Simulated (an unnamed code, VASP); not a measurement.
# InAs in two plane-wave programs

Aim: how closely do two programs agree when they are given the same cell, functional and k mesh? The cell is taken from a series of runs on this material, whose earlier steps may have relaxed, scaled, displaced or heated it; both programs get it as it stands.

Method: plane waves, with VASP 6.6.1 beside it; LDA, in the unnamed code.

## Step 1: The structure

It takes space group R3m (No. 160, trigonal). Conventional cell: a = 4.133 Å, b = 4.133 Å, c = 10.640 Å, α = 90.00°, β = 90.00°, γ = 120.00°. As has 4 In at 2.57 to 2.60 Å nearest. In has 4 As at 2.57 to 2.60 Å nearest. Farther neighbours are not listed.

## Step 2: VASP: zone-centre phonons, LDA

Second derivatives magnify differences that forces hide, and they need a tight electronic threshold.

Lines of VASP's logs that name or quote its potential files are left out.

File INCAR:

```
SYSTEM = InAs
PREC = Accurate
ENCUT = 500
EDIFF = 1E-08
NELM = 120
ISMEAR = 0
SIGMA = 0.015
LREAL = .FALSE.
ALGO = Normal
GGA = CA
NBANDS = 15
LORBIT = 11
LWAVE = .FALSE.
LCHARG = .FALSE.
ISIF = 2
ISYM = 2
IBRION = 8
LASPH = .TRUE.
GGA_COMPAT = .FALSE.
EFERMI = MIDGAP
KPAR = 2
```

File POSCAR:

```
InAs
1.0
    0.0993645009      3.0217700573      3.0217700573
    3.0217700573      0.0993645009      3.0217700573
    3.0217700573      3.0217700573      0.0993645009
As In
1 1
Direct
    0.7529140406      0.7529140406      0.7529140406
    0.9970859594      0.9970859594      0.9970859594
```

File KPOINTS:

```
Points of the shifted mesh
1728
Reciprocal
 0.0416666667  0.0416666667  0.0416666667 1
 0.0416666667  0.0416666667  0.1250000000 1
 0.0416666667  0.0416666667  0.2083333333 1
 0.0416666667  0.0416666667  0.2916666667 1
 0.0416666667  0.0416666667  0.3750000000 1
 0.0416666667  0.0416666667  0.4583333333 1
 0.0416666667  0.0416666667  0.5416666667 1
 0.0416666667  0.0416666667  0.6250000000 1
 0.0416666667  0.0416666667  0.7083333333 1
 0.0416666667  0.0416666667  0.7916666667 1
 0.0416666667  0.0416666667  0.8750000000 1
 0.0416666667  0.0416666667  0.9583333333 1
 0.0416666667  0.1250000000  0.0416666667 1
 0.0416666667  0.1250000000  0.1250000000 1
 0.0416666667  0.1250000000  0.2083333333 1
 0.0416666667  0.1250000000  0.2916666667 1
 0.0416666667  0.1250000000  0.3750000000 1
 0.0416666667  0.1250000000  0.4583333333 1
 0.0416666667  0.1250000000  0.5416666667 1
 0.0416666667  0.1250000000  0.6250000000 1
 0.0416666667  0.1250000000  0.7083333333 1
 0.0416666667  0.1250000000  0.7916666667 1
 0.0416666667  0.1250000000  0.8750000000 1
 0.0416666667  0.1250000000  0.9583333333 1
 0.0416666667  0.2083333333  0.0416666667 1
 0.0416666667  0.2083333333  0.1250000000 1
 0.0416666667  0.2083333333  0.2083333333 1
 0.0416666667  0.2083333333  0.2916666667 1
 0.0416666667  0.2083333333  0.3750000000 1
 0.0416666667  0.2083333333  0.4583333333 1
 0.0416666667  0.2083333333  0.5416666667 1
 0.0416666667  0.2083333333  0.6250000000 1
 0.0416666667  0.2083333333  0.7083333333 1
 0.0416666667  0.2083333333  0.7916666667 1
 0.0416666667  0.2083333333  0.8750000000 1
 0.0416666667  0.2083333333  0.9583333333 1
 0.0416666667  0.2916666667  0.0416666667 1
 0.0416666667  0.2916666667  0.1250000000 1
 0.0416666667  0.2916666667  0.2083333333 1
 0.0416666667  0.2916666667  0.2916666667 1
 0.0416666667  0.2916666667  0.3750000000 1
 0.0416666667  0.2916666667  0.4583333333 1
 0.0416666667  0.2916666667  0.5416666667 1
 0.0416666667  0.2916666667  0.6250000000 1
 0.0416666667  0.2916666667  0.7083333333 1
 0.0416666667  0.2916666667  0.7916666667 1
 0.0416666667  0.2916666667  0.8750000000 1
 0.0416666667  0.2916666667  0.9583333333 1
 0.0416666667  0.3750000000  0.0416666667 1
 0.0416666667  0.3750000000  0.1250000000 1
 0.0416666667  0.3750000000  0.2083333333 1
 0.0416666667  0.3750000000  0.2916666667 1
 0.0416666667  0.3750000000  0.3750000000 1
 0.0416666667  0.3750000000  0.4583333333 1
 0.0416666667  0.3750000000  0.5416666667 1
 0.0416666667  0.3750000000  0.6250000000 1
 0.0416666667  0.3750000000  0.7083333333 1
 0.0416666667  0.3750000000  0.7916666667 1
 0.0416666667  0.3750000000  0.8750000000 1
 0.0416666667  0.3750000000  0.9583333333 1
 0.0416666667  0.4583333333  0.0416666667 1
 0.0416666667  0.4583333333  0.1250000000 1
 0.0416666667  0.4583333333  0.2083333333 1
 0.0416666667  0.4583333333  0.2916666667 1
 0.0416666667  0.4583333333  0.3750000000 1
 0.0416666667  0.4583333333  0.4583333333 1
 0.0416666667  0.4583333333  0.5416666667 1
 0.0416666667  0.4583333333  0.6250000000 1
 0.0416666667  0.4583333333  0.7083333333 1
 0.0416666667  0.4583333333  0.7916666667 1
 0.0416666667  0.4583333333  0.8750000000 1
 0.0416666667  0.4583333333  0.9583333333 1
 0.0416666667  0.5416666667  0.0416666667 1
 0.0416666667  0.5416666667  0.1250000000 1
 0.0416666667  0.5416666667  0.2083333333 1
 0.0416666667  0.5416666667  0.2916666667 1
 0.0416666667  0.5416666667  0.3750000000 1
 0.0416666667  0.5416666667  0.4583333333 1
 0.0416666667  0.5416666667  0.5416666667 1
 0.0416666667  0.5416666667  0.6250000000 1
 0.0416666667  0.5416666667  0.7083333333 1
 0.0416666667  0.5416666667  0.7916666667 1
 0.0416666667  0.5416666667  0.8750000000 1
 0.0416666667  0.5416666667  0.9583333333 1
 0.0416666667  0.6250000000  0.0416666667 1
 0.0416666667  0.6250000000  0.1250000000 1
 0.0416666667  0.6250000000  0.2083333333 1
 0.0416666667  0.6250000000  0.2916666667 1
 0.0416666667  0.6250000000  0.3750000000 1
 0.0416666667  0.6250000000  0.4583333333 1
 0.0416666667  0.6250000000  0.5416666667 1
 0.0416666667  0.6250000000  0.6250000000 1
 0.0416666667  0.6250000000  0.7083333333 1
 0.0416666667  0.6250000000  0.7916666667 1
 0.0416666667  0.6250000000  0.8750000000 1
 0.0416666667  0.6250000000  0.9583333333 1
 0.0416666667  0.7083333333  0.0416666667 1
 0.0416666667  0.7083333333  0.1250000000 1
 0.0416666667  0.7083333333  0.2083333333 1
 0.0416666667  0.7083333333  0.2916666667 1
 0.0416666667  0.7083333333  0.3750000000 1
 0.0416666667  0.7083333333  0.4583333333 1
 0.0416666667  0.7083333333  0.5416666667 1
 0.0416666667  0.7083333333  0.6250000000 1
 0.0416666667  0.7083333333  0.7083333333 1
 0.0416666667  0.7083333333  0.7916666667 1
 0.0416666667  0.7083333333  0.8750000000 1
 0.0416666667  0.7083333333  0.9583333333 1
 0.0416666667  0.7916666667  0.0416666667 1
 0.0416666667  0.7916666667  0.1250000000 1
 0.0416666667  0.7916666667  0.2083333333 1
 0.0416666667  0.7916666667  0.2916666667 1
[... 1390 lines left out ...]
 0.8750000000  0.4583333333  0.1250000000 1
 0.8750000000  0.4583333333  0.2083333333 1
 0.8750000000  0.4583333333  0.2916666667 1
 0.8750000000  0.4583333333  0.3750000000 1
 0.8750000000  0.4583333333  0.4583333333 1
 0.8750000000  0.4583333333  0.5416666667 1
 0.8750000000  0.4583333333  0.6250000000 1
 0.8750000000  0.4583333333  0.7083333333 1
 0.8750000000  0.4583333333  0.7916666667 1
 0.8750000000  0.4583333333  0.8750000000 1
 0.8750000000  0.4583333333  0.9583333333 1
 0.8750000000  0.5416666667  0.0416666667 1
 0.8750000000  0.5416666667  0.1250000000 1
 0.8750000000  0.5416666667  0.2083333333 1
 0.8750000000  0.5416666667  0.2916666667 1
 0.8750000000  0.5416666667  0.3750000000 1
 0.8750000000  0.5416666667  0.4583333333 1
 0.8750000000  0.5416666667  0.5416666667 1
 0.8750000000  0.5416666667  0.6250000000 1
 0.8750000000  0.5416666667  0.7083333333 1
 0.8750000000  0.5416666667  0.7916666667 1
 0.8750000000  0.5416666667  0.8750000000 1
 0.8750000000  0.5416666667  0.9583333333 1
 0.8750000000  0.6250000000  0.0416666667 1
 0.8750000000  0.6250000000  0.1250000000 1
 0.8750000000  0.6250000000  0.2083333333 1
 0.8750000000  0.6250000000  0.2916666667 1
 0.8750000000  0.6250000000  0.3750000000 1
 0.8750000000  0.6250000000  0.4583333333 1
 0.8750000000  0.6250000000  0.5416666667 1
 0.8750000000  0.6250000000  0.6250000000 1
 0.8750000000  0.6250000000  0.7083333333 1
 0.8750000000  0.6250000000  0.7916666667 1
 0.8750000000  0.6250000000  0.8750000000 1
 0.8750000000  0.6250000000  0.9583333333 1
 0.8750000000  0.7083333333  0.0416666667 1
 0.8750000000  0.7083333333  0.1250000000 1
 0.8750000000  0.7083333333  0.2083333333 1
 0.8750000000  0.7083333333  0.2916666667 1
 0.8750000000  0.7083333333  0.3750000000 1
 0.8750000000  0.7083333333  0.4583333333 1
 0.8750000000  0.7083333333  0.5416666667 1
 0.8750000000  0.7083333333  0.6250000000 1
 0.8750000000  0.7083333333  0.7083333333 1
 0.8750000000  0.7083333333  0.7916666667 1
 0.8750000000  0.7083333333  0.8750000000 1
 0.8750000000  0.7083333333  0.9583333333 1
 0.8750000000  0.7916666667  0.0416666667 1
 0.8750000000  0.7916666667  0.1250000000 1
 0.8750000000  0.7916666667  0.2083333333 1
 0.8750000000  0.7916666667  0.2916666667 1
 0.8750000000  0.7916666667  0.3750000000 1
 0.8750000000  0.7916666667  0.4583333333 1
 0.8750000000  0.7916666667  0.5416666667 1
 0.8750000000  0.7916666667  0.6250000000 1
 0.8750000000  0.7916666667  0.7083333333 1
 0.8750000000  0.7916666667  0.7916666667 1
 0.8750000000  0.7916666667  0.8750000000 1
 0.8750000000  0.7916666667  0.9583333333 1
 0.8750000000  0.8750000000  0.0416666667 1
 0.8750000000  0.8750000000  0.1250000000 1
 0.8750000000  0.8750000000  0.2083333333 1
 0.8750000000  0.8750000000  0.2916666667 1
 0.8750000000  0.8750000000  0.3750000000 1
 0.8750000000  0.8750000000  0.4583333333 1
 0.8750000000  0.8750000000  0.5416666667 1
 0.8750000000  0.8750000000  0.6250000000 1
 0.8750000000  0.8750000000  0.7083333333 1
 0.8750000000  0.8750000000  0.7916666667 1
 0.8750000000  0.8750000000  0.8750000000 1
 0.8750000000  0.8750000000  0.9583333333 1
 0.8750000000  0.9583333333  0.0416666667 1
 0.8750000000  0.9583333333  0.1250000000 1
 0.8750000000  0.9583333333  0.2083333333 1
 0.8750000000  0.9583333333  0.2916666667 1
 0.8750000000  0.9583333333  0.3750000000 1
 0.8750000000  0.9583333333  0.4583333333 1
 0.8750000000  0.9583333333  0.5416666667 1
 0.8750000000  0.9583333333  0.6250000000 1
 0.8750000000  0.9583333333  0.7083333333 1
 0.8750000000  0.9583333333  0.7916666667 1
 0.8750000000  0.9583333333  0.8750000000 1
 0.8750000000  0.9583333333  0.9583333333 1
 0.9583333333  0.0416666667  0.0416666667 1
 0.9583333333  0.0416666667  0.1250000000 1
 0.9583333333  0.0416666667  0.2083333333 1
 0.9583333333  0.0416666667  0.2916666667 1
 0.9583333333  0.0416666667  0.3750000000 1
 0.9583333333  0.0416666667  0.4583333333 1
 0.9583333333  0.0416666667  0.5416666667 1
 0.9583333333  0.0416666667  0.6250000000 1
 0.9583333333  0.0416666667  0.7083333333 1
 0.9583333333  0.0416666667  0.7916666667 1
 0.9583333333  0.0416666667  0.8750000000 1
 0.9583333333  0.0416666667  0.9583333333 1
 0.9583333333  0.1250000000  0.0416666667 1
 0.9583333333  0.1250000000  0.1250000000 1
 0.9583333333  0.1250000000  0.2083333333 1
 0.9583333333  0.1250000000  0.2916666667 1
 0.9583333333  0.1250000000  0.3750000000 1
 0.9583333333  0.1250000000  0.4583333333 1
 0.9583333333  0.1250000000  0.5416666667 1
 0.9583333333  0.1250000000  0.6250000000 1
 0.9583333333  0.1250000000  0.7083333333 1
 0.9583333333  0.1250000000  0.7916666667 1
 0.9583333333  0.1250000000  0.8750000000 1
 0.9583333333  0.1250000000  0.9583333333 1
 0.9583333333  0.2083333333  0.0416666667 1
 0.9583333333  0.2083333333  0.1250000000 1
 0.9583333333  0.2083333333  0.2083333333 1
 0.9583333333  0.2083333333  0.2916666667 1
 0.9583333333  0.2083333333  0.3750000000 1
 0.9583333333  0.2083333333  0.4583333333 1
 0.9583333333  0.2083333333  0.5416666667 1
 0.9583333333  0.2083333333  0.6250000000 1
 0.9583333333  0.2083333333  0.7083333333 1
 0.9583333333  0.2083333333  0.7916666667 1
 0.9583333333  0.2083333333  0.8750000000 1
 0.9583333333  0.2083333333  0.9583333333 1
 0.9583333333  0.2916666667  0.0416666667 1
 0.9583333333  0.2916666667  0.1250000000 1
 0.9583333333  0.2916666667  0.2083333333 1
 0.9583333333  0.2916666667  0.2916666667 1
 0.9583333333  0.2916666667  0.3750000000 1
 0.9583333333  0.2916666667  0.4583333333 1
 0.9583333333  0.2916666667  0.5416666667 1
 0.9583333333  0.2916666667  0.6250000000 1
 0.9583333333  0.2916666667  0.7083333333 1
 0.9583333333  0.2916666667  0.7916666667 1
 0.9583333333  0.2916666667  0.8750000000 1
 0.9583333333  0.2916666667  0.9583333333 1
 0.9583333333  0.3750000000  0.0416666667 1
 0.9583333333  0.3750000000  0.1250000000 1
 0.9583333333  0.3750000000  0.2083333333 1
 0.9583333333  0.3750000000  0.2916666667 1
 0.9583333333  0.3750000000  0.3750000000 1
 0.9583333333  0.3750000000  0.4583333333 1
 0.9583333333  0.3750000000  0.5416666667 1
 0.9583333333  0.3750000000  0.6250000000 1
 0.9583333333  0.3750000000  0.7083333333 1
 0.9583333333  0.3750000000  0.7916666667 1
 0.9583333333  0.3750000000  0.8750000000 1
 0.9583333333  0.3750000000  0.9583333333 1
 0.9583333333  0.4583333333  0.0416666667 1
 0.9583333333  0.4583333333  0.1250000000 1
 0.9583333333  0.4583333333  0.2083333333 1
 0.9583333333  0.4583333333  0.2916666667 1
 0.9583333333  0.4583333333  0.3750000000 1
 0.9583333333  0.4583333333  0.4583333333 1
 0.9583333333  0.4583333333  0.5416666667 1
 0.9583333333  0.4583333333  0.6250000000 1
 0.9583333333  0.4583333333  0.7083333333 1
 0.9583333333  0.4583333333  0.7916666667 1
 0.9583333333  0.4583333333  0.8750000000 1
 0.9583333333  0.4583333333  0.9583333333 1
 0.9583333333  0.5416666667  0.0416666667 1
 0.9583333333  0.5416666667  0.1250000000 1
 0.9583333333  0.5416666667  0.2083333333 1
 0.9583333333  0.5416666667  0.2916666667 1
 0.9583333333  0.5416666667  0.3750000000 1
 0.9583333333  0.5416666667  0.4583333333 1
 0.9583333333  0.5416666667  0.5416666667 1
 0.9583333333  0.5416666667  0.6250000000 1
 0.9583333333  0.5416666667  0.7083333333 1
 0.9583333333  0.5416666667  0.7916666667 1
 0.9583333333  0.5416666667  0.8750000000 1
 0.9583333333  0.5416666667  0.9583333333 1
 0.9583333333  0.6250000000  0.0416666667 1
 0.9583333333  0.6250000000  0.1250000000 1
 0.9583333333  0.6250000000  0.2083333333 1
 0.9583333333  0.6250000000  0.2916666667 1
 0.9583333333  0.6250000000  0.3750000000 1
 0.9583333333  0.6250000000  0.4583333333 1
 0.9583333333  0.6250000000  0.5416666667 1
 0.9583333333  0.6250000000  0.6250000000 1
 0.9583333333  0.6250000000  0.7083333333 1
 0.9583333333  0.6250000000  0.7916666667 1
 0.9583333333  0.6250000000  0.8750000000 1
 0.9583333333  0.6250000000  0.9583333333 1
 0.9583333333  0.7083333333  0.0416666667 1
 0.9583333333  0.7083333333  0.1250000000 1
 0.9583333333  0.7083333333  0.2083333333 1
 0.9583333333  0.7083333333  0.2916666667 1
 0.9583333333  0.7083333333  0.3750000000 1
 0.9583333333  0.7083333333  0.4583333333 1
 0.9583333333  0.7083333333  0.5416666667 1
 0.9583333333  0.7083333333  0.6250000000 1
 0.9583333333  0.7083333333  0.7083333333 1
 0.9583333333  0.7083333333  0.7916666667 1
 0.9583333333  0.7083333333  0.8750000000 1
 0.9583333333  0.7083333333  0.9583333333 1
 0.9583333333  0.7916666667  0.0416666667 1
 0.9583333333  0.7916666667  0.1250000000 1
 0.9583333333  0.7916666667  0.2083333333 1
 0.9583333333  0.7916666667  0.2916666667 1
 0.9583333333  0.7916666667  0.3750000000 1
 0.9583333333  0.7916666667  0.4583333333 1
 0.9583333333  0.7916666667  0.5416666667 1
 0.9583333333  0.7916666667  0.6250000000 1
 0.9583333333  0.7916666667  0.7083333333 1
 0.9583333333  0.7916666667  0.7916666667 1
 0.9583333333  0.7916666667  0.8750000000 1
 0.9583333333  0.7916666667  0.9583333333 1
 0.9583333333  0.8750000000  0.0416666667 1
 0.9583333333  0.8750000000  0.1250000000 1
 0.9583333333  0.8750000000  0.2083333333 1
 0.9583333333  0.8750000000  0.2916666667 1
 0.9583333333  0.8750000000  0.3750000000 1
 0.9583333333  0.8750000000  0.4583333333 1
 0.9583333333  0.8750000000  0.5416666667 1
 0.9583333333  0.8750000000  0.6250000000 1
 0.9583333333  0.8750000000  0.7083333333 1
 0.9583333333  0.8750000000  0.7916666667 1
 0.9583333333  0.8750000000  0.8750000000 1
 0.9583333333  0.8750000000  0.9583333333 1
 0.9583333333  0.9583333333  0.0416666667 1
 0.9583333333  0.9583333333  0.1250000000 1
 0.9583333333  0.9583333333  0.2083333333 1
 0.9583333333  0.9583333333  0.2916666667 1
 0.9583333333  0.9583333333  0.3750000000 1
 0.9583333333  0.9583333333  0.4583333333 1
 0.9583333333  0.9583333333  0.5416666667 1
 0.9583333333  0.9583333333  0.6250000000 1
 0.9583333333  0.9583333333  0.7083333333 1
 0.9583333333  0.9583333333  0.7916666667 1
 0.9583333333  0.9583333333  0.8750000000 1
 0.9583333333  0.9583333333  0.9583333333 1
```

PAW data sets: As and In_d (LDA family, release 64).

The run is started by

```sh
$ mpirun -np 2 vasp_std
```

Numbers of over 12 decimals in the logs are rounded to 6 here.

Output:

```text
[banner, memory and clock lines left out]
running    2 mpi-ranks, on    1 nodes
 distrk:  each k-point on    1 cores,    2 groups
 distr:  one band on    1 cores,    1 groups

 POSCAR found type information on POSCAR AsIn
 POSCAR found :  2 types and       2 ions
 LDA part: xc-table for (Slater(with rela. corr.)+CA(PZ))
 , standard interpolation
 POSCAR, INCAR and KPOINTS ok, starting setup
 FFT: planning ... GRIDC
 FFT: planning ... GRID_SOFT
 FFT: planning ... GRID
 WAVECAR not read
 entering main loop
       N       E                     dE             d eps       ncg     rms          rms(c)
DAV:   1     0.112146420838E+03    0.11215E+03   -0.82683E+03 52141   0.129E+03
DAV:   2    -0.158475165347E+01   -0.11373E+03   -0.10933E+03 56222   0.304E+02
DAV:   3    -0.912497847918E+01   -0.75402E+01   -0.74960E+01 66918   0.794E+01
DAV:   4    -0.931724619035E+01   -0.19227E+00   -0.19221E+00 63437   0.140E+01
DAV:   5    -0.932588306957E+01   -0.86369E-02   -0.86367E-02 78177   0.256E+00    0.511E+00
DAV:   6    -0.903421257614E+01    0.29167E+00   -0.39429E-01 82327   0.118E+01    0.282E+00
DAV:   7    -0.899024212614E+01    0.43970E-01   -0.12689E-01 71468   0.348E+00    0.691E-01
DAV:   8    -0.898693002418E+01    0.33121E-02   -0.13842E-02 68287   0.144E+00    0.269E-01
DAV:   9    -0.898677992484E+01    0.15010E-03   -0.86747E-04 66512   0.251E-01    0.171E-01
DAV:  10    -0.898679231266E+01   -0.12388E-04   -0.14813E-04 78244   0.226E-01    0.752E-02
DAV:  11    -0.898679361746E+01   -0.13048E-05   -0.46339E-05 81527   0.134E-01    0.394E-02
DAV:  12    -0.898679109782E+01    0.25196E-05   -0.62734E-06 75550   0.336E-02    0.627E-03
DAV:  13    -0.898679118209E+01   -0.84278E-07   -0.88675E-07 64272   0.614E-03    0.155E-03
DAV:  14    -0.898679117332E+01    0.87693E-08   -0.44735E-08 65273   0.171E-03
   1 F= -.89867912E+01 E0= -.89867912E+01  d E =-.894589E-35
 Linear response reoptimize wavefunctions to high precision
DAV:   1    -0.898679117293E+01    0.39790E-09   -0.48131E-09 64733   0.113E-03
DAV:   2    -0.898679117298E+01   -0.50477E-10   -0.55904E-10 37309   0.172E-04
 Linear response DOF=           2
 Linear response progress:
  Degree of freedom:   1/  2
       N       E                     dE             d eps       ncg     rms          rms(c)
RMM:   1    -0.476085070962E-01   -0.47609E-01    0.63535E-02109112   0.165E+00
RMM:   2    -0.453163541091E-01    0.22922E-02    0.14341E-03 81466   0.610E-01    0.115E-01
RMM:   3    -0.460299520570E-01   -0.71360E-03   -0.20878E-03 95067   0.260E-01    0.494E-02
RMM:   4    -0.462069311558E-01   -0.17698E-03   -0.16207E-04 97085   0.865E-02    0.110E-02
RMM:   5    -0.462389107697E-01   -0.31980E-04   -0.19591E-05101155   0.325E-02    0.510E-03
RMM:   6    -0.462229701909E-01    0.15941E-04   -0.21411E-06 98515   0.882E-03    0.168E-03
RMM:   7    -0.462219220755E-01    0.10481E-05   -0.25783E-07107933   0.295E-03    0.127E-03
RMM:   8    -0.462220441994E-01   -0.12212E-06   -0.45423E-08102133   0.117E-03    0.825E-04
RMM:   9    -0.462225668610E-01   -0.52266E-06   -0.76376E-09 98175   0.444E-04    0.111E-04
RMM:  10    -0.462226991417E-01   -0.13228E-06    0.45881E-08107075   0.178E-04    0.968E-05
RMM:  11    -0.462226906646E-01    0.84771E-08   -0.54083E-08111390   0.709E-05    0.290E-05
 first order change of Fermi-energy   0.63160E+00
 force on displaced ion       1 direction 1 :  -8.616   0.077   0.077
 Linear response progress:
  Degree of freedom:   2/  2
       N       E                     dE             d eps       ncg     rms          rms(c)
RMM:   1    -0.235030502969E+00   -0.23503E+00   -0.72828E-02 69996   0.503E+00
RMM:   2    -0.237614261768E+00   -0.25838E-02   -0.14705E-02 88326   0.109E+00    0.816E-02
RMM:   3    -0.237607653360E+00    0.66084E-05   -0.17019E-03 95799   0.338E-01    0.408E-02
RMM:   4    -0.237442612050E+00    0.16504E-03   -0.15227E-04 97711   0.111E-01    0.209E-02
RMM:   5    -0.237410161446E+00    0.32451E-04   -0.24500E-05102950   0.415E-02    0.774E-03
RMM:   6    -0.237413630717E+00   -0.34693E-05   -0.26113E-06102881   0.140E-02    0.192E-03
RMM:   7    -0.237423002001E+00   -0.93713E-05    0.14844E-07102997   0.425E-03    0.781E-04
RMM:   8    -0.237422253231E+00    0.74877E-06    0.16277E-07103151   0.178E-03    0.408E-04
RMM:   9    -0.237421124181E+00    0.11290E-05    0.23288E-07102962   0.815E-04    0.111E-04
RMM:  10    -0.237420925846E+00    0.19834E-06    0.20983E-07107940   0.347E-04    0.386E-05
RMM:  11    -0.237420927939E+00   -0.20932E-08    0.17847E-07105336   0.171E-04    0.106E-05
RMM:  12    -0.237420938334E+00   -0.10395E-07    0.10228E-07114183   0.945E-05    0.704E-06
RMM:  13    -0.237420957999E+00   -0.19665E-07    0.62420E-08104846   0.550E-05    0.547E-06
RMM:  14    -0.237420953590E+00    0.44091E-08    0.34732E-08100539   0.357E-05    0.115E-05
 first order change of Fermi-energy  -0.63162E+00
 force on displaced ion       2 direction 1 :  -8.613   0.091   0.091
 Linear response finished
```

(Part 1 of 2 ends here.)

[Lines on the potential files, build, host, timing and source positions are cut from VASP's logs without a mark.]

[Logs are printed without paths, hosts, clocks, repeated set-up lines and the standing remarks that a program may print on its own settings, such as how far it seeks lower states.]

[Hosts, paths, dates, database ids (printed as entryN), source tags and the programs' standing remarks are cut or masked in the printed files.]

[VASP runs that did not converge can be left out without a line of their own.]
